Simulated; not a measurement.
**How Fe converges under other mixers and occupations**

Aim: run Fe with the default SCF settings, then change one group of settings at a time and see what moves: the number of iterations, the state or the numbers. System: Fe, its experimental structure (space group Im-3m); the cell holds 1 atom. Source: COD entry 9013479, which need not be the ambient phase.

The COD cell was measured well above room temperature, so it is larger than a cold one.

Program: an electronic-structure code. Level of theory: DFT r2SCAN, PAW, plane waves, scalar-relativistic. These are calculated values, not measurements.

### 1 The structure to begin with

Symmetry: Im-3m, No. 229, cubic system. The conventional cell has a = 2.891 Å, b = 2.891 Å, c = 2.891 Å, α = 90.00°, β = 90.00°, γ = 90.00°. Around Fe (site symmetry m-3m) lie 8 Fe at 2.50 Å.

As a file:

```
CELL_PARAMETERS angstrom
-1.44550 1.44550 1.44550
1.44550 -1.44550 1.44550
1.44550 1.44550 -1.44550
ATOMIC_POSITIONS crystal
Fe 0.00000 0.00000 0.00000
```

Atoms are counted from 1 in the order of input.yaml (Fe1 and so on).

Changes shown after the default run: Gaussian smearing, width 0.3 eV; one k-point (Gamma), no switch to direct minimisation; Broyden, β 0.3, history 3, no preconditioner; iteration limit 15; Anderson, β 0.5, history 8, no preconditioner; cutoff 120 eV; direct minimisation; Fermi–Dirac width 0.003 eV, no switch to direct minimisation; Broyden, β 0.5, preconditioner Kerker scaled by the density of states.

The search for lower states is off throughout, and inputs that name a mixer don't switch to direct minimisation unless they say so. Spin is collinear, with starting moments Fe1 4.00 μB. β is the mixing step of the charge; the magnetisation has a step of its own, which the program sets unless it is named.

### 2 Default SCF settings

The input, input.yaml:

```yaml
crystal:
  lattice:
    - [-1.4455, 1.4455, 1.4455]
    - [1.4455, -1.4455, 1.4455]
    - [1.4455, 1.4455, -1.4455]
  atoms:
    - { symbol: Fe, position: [0.0, 0.0, 0.0], spin: 4.0 }
magnetization:
  spin_polarized: true
hamiltonian:
  xc: r2scan
  pseudopotentials: { kind: paw }
basis:
  ecutwfc: 500
kpoints:
  mp_grid: { grid: [11, 11, 11] }
scf:
  occupations: { method: gaussian, width: 0.05 }
  lower_state_search: "off"
output:
  forces: true
  stress: true
  write_density: true
  write_potential: true
  elf: true
  volumetric_format: npy
```

Command:

```
dft run input.yaml --threads 2 --pin off --max-ram 5120MiB --backend cpu --events-out ev --progress --plain --runs-dir out
```

Log (excerpt; [...] marks lines left out):

```text
[...]
Pseudopotentials: kind: paw
Pseudopotential: Fe, paw, valence charge 16, recommended cutoff 500 eV (meta_gga), Fe.paw
Functional definition: r2SCAN
[...]
Crystal: 1 atoms, lattice volume = 12.081 Å³
Basis set: ecut = 500 eV, 321 PW (Γ), exchange–correlation on 80×80×80 points (64 copies of the dense FFT grid, shifted against one another)
Bands: 14, of which v1, the nominal top of the filled ones, is band 8 counted from 1 (7 counted from 0)
Symmetry: 48 space group operations
Space group: Im-3m (ITA 229), of the structure as read, at distance tolerance 2.3e-5 Å
Magnetic group: BNS 229.140 (UNI 1642), of the structure as read, at distance tolerance 2.3e-5 Å
k-points: 56 of 1331
[...]
Starting moments: Σ|m| = 4 μB on 1 of 1 site
[...]
SCF iter   1: F=-4485.639826 eV  HF=-4485.468710 eV  |F-HF|=1.71e-1  |Δ(HF+E_count)|=         —  Δρ=7.78e-2 (↑7.78e-2 ↓4.35e-2)  dr2=2.53e-1  dr2_τ=1.62e-2  dr2_m=3.56e-1  M=3.025 μB ∫|m|=3.146 μB  β_m=1.20  ethr=1.58e-3  ⟨swp⟩=1.0  Hψ=10953  notcnv=0
[...]
spin-set hold released at iteration 1 (the charge has settled, or the pull on large starting moments outlasts its swing): the magnetisation degrees of freedom join the quasi-Newton model from the next iteration; the mixer history was flushed
[...]
SCF iter  12: F=-4485.889821 eV  HF=-4485.889821 eV  |F-HF|=6.59e-8  |Δ(HF+E_count)|=   2.56e-7  Δρ=1.40e-5 (↑1.40e-5 ↓1.24e-5)  dr2=5.21e-10  dr2_τ=4.43e-10  dr2_m=1.89e-8  M=2.609 μB ∫|m|=2.971 μB  ethr=3.68e-10  ⟨swp⟩=7.1  Hψ=7566  notcnv=0
[...]
this state was not tested for a lower state beside it, because the mixer in use, unlike msr1, does not test its closes by its own steps (another_mixer; see scf.mixing.algorithm and scf.lower_state_search)
SCF converged after 12 iterations
Magnetization: 2.6089 μB (9.3044 up, 6.6956 down)
Absolute magnetization: 2.9722 μB (∫|ρ↑−ρ↓|, with the PAW one-centre terms)
Spin contamination: 0.1356 ħ² per cell (⟨S²⟩ above its minimum at these occupations)
Per-site moments (μB) at R_I (Å): [(2.7815290749894768, 1.0327677699655853)]
Free energy (F): -4485.889821 eV
[...]
E sigma→0 (E₀):  -4485.889473 eV
Entropy (-TS):   -0.000697 eV (-0.697 meV/atom)
Fermi energy:    17.232159 eV
[...]
--- Forces (eV/Å), atoms counted from 1 ---
  atom   1  Fe    -0.00000000     0.00000000    -0.00000000
[...]
--- Stress (GPa, compression-positive) ---
       -6.195560       0.000000       0.000000
       -0.000000      -6.195560       0.000000
       -0.000000      -0.000000      -6.195560
  P = ⅓ Tr σ = -6.1956 GPa (-61.956 kbar)
--- Band table (eV; the first three rows and the last of 112) ---
  k-point 0 ↑: bands = ["-74.9401", "-39.4295", "-39.4295", "-39.4295", "8.7637", "14.1824", "14.1824", "14.1824", "15.3122", "15.3122", "41.8759", "41.8759", "41.8759", "47.0557"]
[...]
```

Run time: 2.9 s. Hardware: 2 threads of Arm Neoverse V1, shared host; peak memory 0.3 GiB.

With the default settings (Broyden mixing, preconditioner none) the run converges in 12 iterations, ferromagnetic, site moments Fe1 2.78 μB, total 2.61 μB per cell, no gap on the k-mesh.

Axes a, b and c in the maps are those of this run's conventional cell (a, b, c = 2.891, 2.891, 2.891 Å).

Density in a lattice plane of the grid's cell (edges 2.89 and 2.89 Å, at 0.000 of the third edge), which holds Fe. It is the smooth density of the valence electrons, not physical close to the nuclei.

Ten even steps from '0' (0.23 e/Å³) to '9' (35.72 e/Å³):
```
875321000000000000012357
543210000000000000001234
322100000000000000000122
110000000000000000000001
000000000000000000000000
000000000000000000000000
000000000000000000000000
000000000000000000000000
000000000000000000000000
000000000000000000000000
000000000000000000000000
000000000000000000000000
000000000000000000000000
000000000000000000000000
000000000000000000000000
110000000000000000000001
322100000000000000000122
543210000000000000001234
875321000000000000012357
986421000000000000012468
```
Columns run along the first of these edges and rows up along the second, over one cell in 24 and 20 even steps from the bottom left corner. Atoms in the plane (fractional): Fe at (0.00, 0.00).

Spin density (up less down) in a lattice plane of the grid's cell (edges 2.89 and 2.89 Å, at 0.000 of the third edge), which holds Fe.

Ten even steps from ' ' (-0.05 e/Å³) to '@' (7.65 e/Å³):
```
%%##++--::..                          ..::--++##
++==--::..                              ..::--==
--::::..                                  ..::::
......                                      ....
                                                
                                                
                                                
                                                
                                                
                                                
                                                
                                                
                                                
                                                
                                                
......                                      ....
--::::..                                  ..::::
++==--::..                              ..::--==
%%##++--::..                          ..::--++##
@@%%**==::..                          ..::==**%%
```
Columns run along the first of these edges and rows up along the second, over one cell in 24 and 20 even steps from the bottom left corner. Atoms in the plane (fractional): Fe at (0.00, 0.00).

### 3 Gaussian smearing, width 0.3 eV

input.yaml, as its differences from that of step 2:

```diff
@@ -17,4 +17,5 @@
 scf:
-  occupations: { method: gaussian, width: 0.05 }
+  occupations: { method: gaussian, width: 0.3 }
   lower_state_search: "off"
+  max_iter: 100
 output:
@@ -22,5 +23 @@
   stress: true
-  write_density: true
-  write_potential: true
-  elf: true
-  volumetric_format: npy
```

Command:

```
dft run input.yaml --threads 2 --pin off --max-ram 5120MiB --backend cpu --events-out ev --progress --plain --runs-dir out
```

Log:

```text
[... 21 lines as in an earlier run ...]
Starting moments: Σ|m| = 4 μB on 1 of 1 site
[... 2 lines as in an earlier run ...]
iter 1 solved again at ethr=1.51e-3 eV; its pass at ethr=3.10e-3 eV (dr2=2.41e-1 eV) is discarded
SCF iter   1: F=-4485.670644 eV  HF=-4485.490725 eV  |F-HF|=1.80e-1  |Δ(HF+E_count)|=         —  Δρ=7.81e-2 (↑7.81e-2 ↓4.41e-2)  dr2=2.42e-1  dr2_τ=1.64e-2  dr2_m=3.65e-1  M=3.022 μB ∫|m|=3.138 μB  β_m=1.20  ethr=1.51e-3  ⟨swp⟩=1.0  Hψ=10543  notcnv=0
Mixer restart at iter 1: flushing history
preconditioner: auto → none  [metal: Δε(μ)=0.023 eV  Ē_g=15.668 eV  σ=0.300 eV  W_gap=0.04  n_scr=0 (ndim 8)  ℏωp=30.2 eV  f_vac=0.000  D(μ)=0.87/eV (n_scr^D=12)]
[... 1 line as in an earlier run ...]
SCF iter   2: F=-4485.868043 eV  HF=-4485.726770 eV  |F-HF|=1.41e-1  |Δ(HF+E_count)|=   2.36e-1  Δρ=1.34e-2 (↑1.34e-2 ↓1.06e-2)  dr2=5.33e-3  dr2_τ=9.20e-4  dr2_m=1.09e-2  M=2.792 μB ∫|m|=3.115 μB  β_m=1.20  ethr=1.51e-3  ⟨swp⟩=2.3  Hψ=3307  notcnv=0  κ⁻¹=1.0e0(r=1)
SCF iter   3: F=-4485.886203 eV  HF=-4485.825091 eV  |F-HF|=6.11e-2  |Δ(HF+E_count)|=   9.83e-2  Δρ=7.32e-3 (↑7.04e-3 ↓7.32e-3)  dr2=3.30e-3  dr2_τ=2.92e-4  dr2_m=2.56e-3  M=2.742 μB ∫|m|=3.095 μB  β_m=1.20  ethr=3.33e-5  ⟨swp⟩=2.0  Hψ=3653  notcnv=0  κ⁻¹=1.3e-2(r=2)
SCF iter   4: F=-4485.893933 eV  HF=-4485.851611 eV  |F-HF|=4.23e-2  |Δ(HF+E_count)|=   2.65e-2  Δρ=5.89e-3 (↑5.89e-3 ↓5.42e-3)  dr2=1.87e-3  dr2_τ=1.21e-4  dr2_m=1.60e-3  M=2.707 μB ∫|m|=3.069 μB  β_m=1.20  ethr=2.06e-5  ⟨swp⟩=2.4  Hψ=2858  notcnv=0  κ⁻¹=3.7e-4(r=3)
SCF iter   5: F=-4485.903237 eV  HF=-4485.890080 eV  |F-HF|=1.32e-2  |Δ(HF+E_count)|=   3.85e-2  Δρ=2.27e-3 (↑1.72e-3 ↓2.27e-3)  dr2=3.61e-4  dr2_τ=6.82e-6  dr2_m=8.15e-5  M=2.655 μB ∫|m|=3.014 μB  β_m=1.20  ethr=1.17e-5  ⟨swp⟩=2.0  Hψ=3037  notcnv=0  κ⁻¹=1.2e-4(r=4)
SCF iter   6: F=-4485.904682 eV  HF=-4485.899191 eV  |F-HF|=5.49e-3  |Δ(HF+E_count)|=   9.11e-3  Δρ=1.40e-3 (↑1.01e-3 ↓1.40e-3)  dr2=2.08e-4  dr2_τ=1.68e-6  dr2_m=1.74e-5  M=2.644 μB ∫|m|=2.998 μB  β_m=1.20  ethr=2.26e-6  ⟨swp⟩=2.0  Hψ=2986  notcnv=0  κ⁻¹=2.6e-5(r=5)
SCF iter   7: F=-4485.905512 eV  HF=-4485.905409 eV  |F-HF|=1.04e-4  |Δ(HF+E_count)|=   6.22e-3  Δρ=5.05e-4 (↑3.66e-4 ↓5.05e-4)  dr2=6.78e-6  dr2_τ=7.20e-7  dr2_m=1.71e-5  M=2.633 μB ∫|m|=2.979 μB  β_m=1.20  ethr=1.30e-6  ⟨swp⟩=2.0  Hψ=2872  notcnv=0  κ⁻¹=2.3e-6(r=6)
SCF iter   8: F=-4485.905534 eV  HF=-4485.905532 eV  |F-HF|=1.85e-6  |Δ(HF+E_count)|=   1.23e-4  Δρ=1.23e-4 (↑1.23e-4 ↓9.88e-5)  dr2=3.56e-6  dr2_τ=8.43e-8  dr2_m=9.12e-8  M=2.631 μB ∫|m|=2.977 μB  β_m=1.20  ethr=4.24e-8  ⟨swp⟩=2.0  Hψ=2550  notcnv=0  κ⁻¹=2.3e-6(r=7)
SCF iter   9: F=-4485.905534 eV  HF=-4485.905532 eV  |F-HF|=2.10e-6  |Δ(HF+E_count)|=   1.05e-7  Δρ=1.04e-4 (↑1.04e-4 ↓7.67e-5)  dr2=2.42e-6  dr2_τ=3.79e-8  dr2_m=4.70e-8  M=2.631 μB ∫|m|=2.977 μB  β_m=1.20  ethr=2.22e-8  ⟨swp⟩=1.0  Hψ=1497  notcnv=0  κ⁻¹=9.9e-8(r=8)
SCF iter  10: F=-4485.905534 eV  HF=-4485.905534 eV  |F-HF|=1.10e-7  |Δ(HF+E_count)|=   2.65e-6  Δρ=2.77e-5 (↑2.77e-5 ↓1.94e-5)  dr2=1.33e-7  dr2_τ=2.73e-9  dr2_m=1.04e-8  M=2.631 μB ∫|m|=2.976 μB  β_m=1.20  ethr=1.51e-8  ⟨swp⟩=2.3  Hψ=2217  notcnv=0  κ⁻¹=1.5e-6(r=8)
SCF iter  11: F=-4485.905534 eV  HF=-4485.905534 eV  |F-HF|=1.61e-7  |Δ(HF+E_count)|=   2.95e-8  Δρ=6.80e-6 (↑1.89e-6 ↓6.80e-6)  dr2=4.30e-9  dr2_τ=8.19e-11  dr2_m=1.07e-9  M=2.631 μB ∫|m|=2.976 μB  β_m=1.20  ethr=6.25e-10  ⟨swp⟩=4.0  Hψ=4443  notcnv=0  κ⁻¹=3.2e-7(r=8)
SCF iter  12: F=-4485.905534 eV  HF=-4485.905534 eV  |F-HF|=8.58e-8  |Δ(HF+E_count)|=   8.25e-8  Δρ=4.45e-6 (↑2.07e-6 ↓4.45e-6)  dr2=5.95e-10  dr2_τ=5.10e-11  dr2_m=9.50e-10  M=2.631 μB ∫|m|=2.976 μB  ethr=2.69e-11  ⟨swp⟩=3.0  Hψ=3800  notcnv=0
SCF 1 converged in 12 iterations: F = -4485.905534 eV  dr2 = 5.95e-10
[... 1 line as in an earlier run ...]
SCF converged after 12 iterations
Magnetization: 2.6307 μB (9.3153 up, 6.6847 down)
Absolute magnetization: 2.9769 μB (∫|ρ↑−ρ↓|, with the PAW one-centre terms)
Spin contamination: 0.1294 ħ² per cell (⟨S²⟩ above its minimum at these occupations)
Per-site moments (μB) at R_I (Å): [(2.7952129964284222, 1.0327677699655853)]
Free energy (F): -4485.905534 eV
Harris-Foulkes:  -4485.905534 eV  (|F-HF|=8.58e-8)
Internal energy: -4485.872515 eV  (E = F + TS)
E sigma→0 (E₀):  -4485.889025 eV
Entropy (-TS):   -0.033019 eV (-33.019 meV/atom)
Fermi energy:    17.235130 eV
--- Per-component energies (eV) ---
  E_band       = -253.347851
  E_kinetic    = 347.886521
  E_local      = -2142.100198  (includes V_loc(G=0)·N_el)
  E_nonlocal   = 223.475353
  E_hartree    = 897.297612
  E_xc         = -112.588026
  E_vxc        = -167.139376  (∫ρ·V_xc dr)
  E_paw        = -1379.364331  (= ΣΔE_a)
  E_vpaw       = -322.104879  (= ΣTr[D̂ρ^β])
  E_aug_tail   = 0.000257  (compensation charges beyond the density's cutoff)
  E_vtau       = 12.038140  (kinetic-family band-sum trace: ∫τ·v_τ [+ j·A + Jᵃ·Aᵃ] dr)
  E_ewald      = -2320.190228
  E_core_change = -0.289475  (= ΣΔE_core)
  E_smearing   = -0.033019  (= −TS)
  E_closure    = 0.000000  (closes the sum)
  Σ components = -4485.905534   (vs F -4485.905534, Δ=0.00e0)
--- Forces (eV/Å), atoms counted from 1 ---
  atom   1  Fe    -0.00000000     0.00000000     0.00000000
  max |Σ_I F_I| component: 1.31e-31 eV/Å
--- Stress (GPa, compression-positive) ---
       -5.452808      -0.000000       0.000000
        0.000000      -5.452808       0.000000
       -0.000000      -0.000000      -5.452808
  P = ⅓ Tr σ = -5.4528 GPa (-54.528 kbar)
```

Wall time 2.3 s (2 threads of Arm Neoverse V1, shared host); peak memory 0.3 GiB.

12 iterations, as in the default run; free energy shifted by -15.7 meV/atom, zero-width estimate shifted by +0.4 meV/atom, pressure -5.5 GPa against -6.2.

### 4 One k-point (Gamma), no switch to direct minimisation

input.yaml, as its differences from that of step 3:

```diff
@@ -15,7 +15,9 @@
 kpoints:
-  mp_grid: { grid: [11, 11, 11] }
+  mp_grid: { grid: [1, 1, 1] }
 scf:
-  occupations: { method: gaussian, width: 0.3 }
+  occupations: { method: gaussian, width: 0.05 }
   lower_state_search: "off"
+  algorithm: density_mixing
   max_iter: 100
+  mixing: {}
 output:
```

Command:

```
dft run input.yaml --threads 2 --pin off --max-ram 5120MiB --backend cpu --events-out ev --progress --plain --runs-dir out
```

Log (excerpt; [...] marks lines left out):

```text
[... 15 lines as in an earlier run ...]
k-points: 1
[... 5 lines as in an earlier run ...]
Starting moments: Σ|m| = 4 μB on 1 of 1 site
[... 2 lines as in an earlier run ...]
[...]
SCF iter   1: F=-4494.994725 eV  HF=-4494.492172 eV  |F-HF|=5.03e-1  |Δ(HF+E_count)|=         —  Δρ=4.48e-2 (↑3.17e-2 ↓4.48e-2)  dr2=5.24e-2  dr2_τ=1.01e-2  dr2_m=1.15e-1  M=4.000 μB ∫|m|=4.000 μB  β_m=1.20  ethr=3.28e-4  ⟨swp⟩=1.0  Hψ=197  notcnv=0
[...]
[... 1 line as in an earlier run ...]
[...]
SCF iter  10: F=-4495.026375 eV  HF=-4495.026375 eV  |F-HF|=1.75e-8  |Δ(HF+E_count)|=   5.77e-8  Δρ=6.43e-6 (↑6.43e-6 ↓5.53e-6)  dr2=5.56e-9  dr2_τ=3.82e-10  dr2_m=1.49e-10  M=4.000 μB ∫|m|=4.003 μB  ethr=1.12e-10  ⟨swp⟩=3.5  Hψ=75  notcnv=0
[...]
[... 1 line as in an earlier run ...]
SCF converged after 10 iterations
Magnetization: 4.0000 μB (10.0000 up, 6.0000 down)
Absolute magnetization: 4.0027 μB (∫|ρ↑−ρ↓|, with the PAW one-centre terms)
Spin contamination: 0.0028 ħ² per cell (⟨S²⟩ above its minimum at these occupations)
Per-site moments (μB) at R_I (Å): [(3.8297381100190018, 1.0327677699655853)]
Free energy (F): -4495.026375 eV
[...]
E sigma→0 (E₀):  -4495.007092 eV
Entropy (-TS):   -0.038566 eV (-38.566 meV/atom)
Fermi energy:    18.254069 eV
[...]
--- Forces (eV/Å), atoms counted from 1 ---
  atom   1  Fe     0.00000000    -0.00000000    -0.00000000
[...]
--- Stress (GPa, compression-positive) ---
       14.005013      -0.000000      -0.000000
        0.000000      14.005013       0.000000
       -0.000000      -0.000000      14.005013
  P = ⅓ Tr σ = 14.0050 GPa (140.050 kbar)
```

It took 0.74 s on 2 threads of Arm Neoverse V1, shared host; peak memory 0.28 GiB.

Compared with step 2: free energy shifted by -9137 meV/atom, pressure 14.0 GPa against -6.2, moments Fe1 3.83 μB against Fe1 2.78; 10 iterations in place of 12.

This setting is poor on purpose, so its numbers aren't to be taken as properties of the material.

### 5 Broyden, β 0.3, history 3, no preconditioner

input.yaml, as its differences from that of step 4:

```diff
@@ -15,3 +15,3 @@
 kpoints:
-  mp_grid: { grid: [1, 1, 1] }
+  mp_grid: { grid: [11, 11, 11] }
 scf:
@@ -21,3 +21,3 @@
   max_iter: 100
-  mixing: {}
+  mixing: { algorithm: broyden, ndim: 3, beta: 0.3, preconditioner: none }
 output:
```

Command:

```
dft run input.yaml --threads 2 --pin off --max-ram 5120MiB --backend cpu --events-out ev --progress --plain --runs-dir out
```

Log (excerpt; [...] marks lines left out):

```text
[... 21 lines as in an earlier run ...]
Starting moments: Σ|m| = 4 μB on 1 of 1 site
[... 3 lines as in an earlier run ...]
SCF iter   1: F=-4485.639826 eV  HF=-4485.468710 eV  |F-HF|=1.71e-1  |Δ(HF+E_count)|=         —  Δρ=7.78e-2 (↑7.78e-2 ↓4.35e-2)  dr2=2.53e-1  dr2_τ=1.62e-2  dr2_m=3.56e-1  M=3.025 μB ∫|m|=3.146 μB  β_m=1.20  ethr=1.58e-3  ⟨swp⟩=1.0  Hψ=10953  notcnv=0
[...]
[... 1 line as in an earlier run ...]
[...]
SCF iter  13: F=-4485.889821 eV  HF=-4485.889821 eV  |F-HF|=7.26e-8  |Δ(HF+E_count)|=   7.63e-8  Δρ=5.41e-6 (↑2.80e-6 ↓5.41e-6)  dr2=1.65e-9  dr2_τ=7.78e-11  dr2_m=6.03e-10  M=2.609 μB ∫|m|=2.971 μB  ethr=2.36e-11  ⟨swp⟩=3.0  Hψ=3502  notcnv=0
[...]
[... 1 line as in an earlier run ...]
SCF converged after 13 iterations
Magnetization: 2.6089 μB (9.3044 up, 6.6956 down)
Absolute magnetization: 2.9722 μB (∫|ρ↑−ρ↓|, with the PAW one-centre terms)
Spin contamination: 0.1356 ħ² per cell (⟨S²⟩ above its minimum at these occupations)
Per-site moments (μB) at R_I (Å): [(2.7815198400100987, 1.0327677699655853)]
Free energy (F): -4485.889821 eV
[...]
E sigma→0 (E₀):  -4485.889473 eV
Entropy (-TS):   -0.000697 eV (-0.697 meV/atom)
Fermi energy:    17.232010 eV
[... 25 lines left out: energy terms, forces, stress ...]
```

Wall time 2.4 s (2 threads of Arm Neoverse V1, shared host); peak memory 0.3 GiB.

13 iterations against 12; the same free energy.

### 6 Iteration limit 15

input.yaml, as its differences from that of step 5:

```diff
@@ -19,5 +19,3 @@
   lower_state_search: "off"
-  algorithm: density_mixing
-  max_iter: 100
-  mixing: { algorithm: broyden, ndim: 3, beta: 0.3, preconditioner: none }
+  max_iter: 15
 output:
```

Command:

```
dft run input.yaml --threads 2 --pin off --max-ram 5120MiB --backend cpu --events-out ev --progress --plain --runs-dir out
```

Log (excerpt; [...] marks lines left out):

```text
[... 21 lines as in an earlier run ...]
Starting moments: Σ|m| = 4 μB on 1 of 1 site
[... 3 lines as in an earlier run ...]
SCF iter   1: F=-4485.639826 eV  HF=-4485.468710 eV  |F-HF|=1.71e-1  |Δ(HF+E_count)|=         —  Δρ=7.78e-2 (↑7.78e-2 ↓4.35e-2)  dr2=2.53e-1  dr2_τ=1.62e-2  dr2_m=3.56e-1  M=3.025 μB ∫|m|=3.146 μB  β_m=1.20  ethr=1.58e-3  ⟨swp⟩=1.0  Hψ=10953  notcnv=0
[...]
[... 1 line as in an earlier run ...]
[...]
SCF iter  12: F=-4485.889821 eV  HF=-4485.889821 eV  |F-HF|=6.59e-8  |Δ(HF+E_count)|=   2.56e-7  Δρ=1.40e-5 (↑1.40e-5 ↓1.24e-5)  dr2=5.21e-10  dr2_τ=4.43e-10  dr2_m=1.89e-8  M=2.609 μB ∫|m|=2.971 μB  ethr=3.68e-10  ⟨swp⟩=3.7  Hψ=3982  notcnv=0
[...]
[... 1 line as in an earlier run ...]
SCF converged after 12 iterations
Magnetization: 2.6089 μB (9.3044 up, 6.6956 down)
Absolute magnetization: 2.9722 μB (∫|ρ↑−ρ↓|, with the PAW one-centre terms)
Spin contamination: 0.1356 ħ² per cell (⟨S²⟩ above its minimum at these occupations)
Per-site moments (μB) at R_I (Å): [(2.781529074280175, 1.0327677699655853)]
Free energy (F): -4485.889821 eV
[...]
E sigma→0 (E₀):  -4485.889473 eV
Entropy (-TS):   -0.000697 eV (-0.697 meV/atom)
Fermi energy:    17.232159 eV
[... 25 lines left out: energy terms, forces, stress ...]
```

It took 2.4 s on 2 threads of Arm Neoverse V1, shared host; peak memory 0.3 GiB.

12 iterations, as in the default run; the same free energy.

### 7 Anderson, β 0.5, history 8, no preconditioner

input.yaml, as its differences from that of step 6:

```diff
@@ -19,3 +19,5 @@
   lower_state_search: "off"
-  max_iter: 15
+  algorithm: density_mixing
+  max_iter: 100
+  mixing: { algorithm: anderson, ndim: 8, beta: 0.5, preconditioner: none }
 output:
```

Command:

```
dft run input.yaml --threads 2 --pin off --max-ram 5120MiB --backend cpu --events-out ev --progress --plain --runs-dir out
```

Log (excerpt; [...] marks lines left out):

```text
[... 21 lines as in an earlier run ...]
Starting moments: Σ|m| = 4 μB on 1 of 1 site
[... 3 lines as in an earlier run ...]
SCF iter   1: F=-4485.639826 eV  HF=-4485.468710 eV  |F-HF|=1.71e-1  |Δ(HF+E_count)|=         —  Δρ=7.78e-2 (↑7.78e-2 ↓4.35e-2)  dr2=2.53e-1  dr2_τ=1.62e-2  dr2_m=3.56e-1  M=3.025 μB ∫|m|=3.146 μB  β_m=2.00  ethr=1.58e-3  ⟨swp⟩=1.0  Hψ=10953  notcnv=0
[...]
[... 1 line as in an earlier run ...]
[...]
SCF iter  12: F=-4485.889821 eV  HF=-4485.889821 eV  |F-HF|=6.77e-9  |Δ(HF+E_count)|=   6.72e-8  Δρ=1.43e-5 (↑1.43e-5 ↓7.55e-6)  dr2=3.68e-8  dr2_τ=1.49e-10  dr2_m=2.68e-9  M=2.609 μB ∫|m|=2.971 μB  ethr=6.25e-10  ⟨swp⟩=3.8  Hψ=4077  notcnv=0
[...]
[... 1 line as in an earlier run ...]
SCF converged after 12 iterations
Magnetization: 2.6089 μB (9.3044 up, 6.6956 down)
Absolute magnetization: 2.9722 μB (∫|ρ↑−ρ↓|, with the PAW one-centre terms)
Spin contamination: 0.1356 ħ² per cell (⟨S²⟩ above its minimum at these occupations)
Per-site moments (μB) at R_I (Å): [(2.781533067495244, 1.0327677699655853)]
Free energy (F): -4485.889821 eV
[...]
E sigma→0 (E₀):  -4485.889473 eV
Entropy (-TS):   -0.000697 eV (-0.697 meV/atom)
Fermi energy:    17.232299 eV
[... 25 lines left out: energy terms, forces, stress ...]
```

It took 2.4 s on 2 threads of Arm Neoverse V1, shared host; peak memory 0.3 GiB.

The count stays at 12. Against the default run: the same free energy.

(Continued in part 2 of 2.)
